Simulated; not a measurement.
Crystal: Cu2Se.

```
CELL_PARAMETERS angstrom
0.00000 2.90101 2.90101
2.90101 0.00000 2.90101
2.90101 2.90101 0.00000
ATOMIC_POSITIONS crystal
Se 0.00000 0.00000 0.00000
Cu 0.25000 0.25000 0.25000
Cu 0.75000 0.75000 0.75000
```

The cell comes from a database or a generator and needn't be the stable form of this composition.

```yaml
Program: an electronic-structure code
Task: single point
Functional: PBE
Potentials_or_basis: built-in PAW
Cutoff: "420 eV (not typed: the program's choice for these potentials)"
k_mesh: 8 × 8 × 8
Occupations: fermi-dirac, width 0.05 eV
Spin: no spin polarisation
```

On this cell: pressure 1.4 GPa; largest force zero by symmetry; band gap on the k mesh none (metal or under the smearing width).

The same run follows on a disturbed copy (atoms moved at random, drawn with an rms of 0.05 Å):

```
Se Cu
1.0
     0.00000    2.90101    2.90101
     2.90101    0.00000    2.90101
     2.90101    2.90101    0.00000
Se Cu
1 2
Direct
  0.99785 0.00728 0.99488
  0.26731 0.24320 0.24375
  0.73232 0.76038 0.75376
```

Problem. What changes?

Solution. The energy (extrapolated to zero smearing) moves by +2.9 meV/atom; pressure 1.6 GPa; largest force 0.160 eV/Å; band gap on the k mesh none (metal or under the smearing width).

Forces in eV/Å, atoms in the order of the input:
```
Se  -0.007  0.009  0.010
Cu   0.101 -0.096 -0.078
Cu  -0.094  0.087  0.068
```

Stress tensor (GPa, compression positive):
```
 1.66 -0.75 -0.99
-0.75  1.64  1.06
-0.99  1.06  1.63
```

Caveats: the run has no spin polarisation.

Run times: of two timed runs behind this (PBE single point; inputs of 3 atoms), the shorter needed 1.2 s of wall time and the longer 28 s, on 2 threads of Arm Neoverse V2. Launch command: `dft run input.yaml --threads 2 --pin off --max-ram 5120MiB --backend cpu --events-out ev --progress --plain --runs-dir out`. The hosts were shared, and the program was a development build.
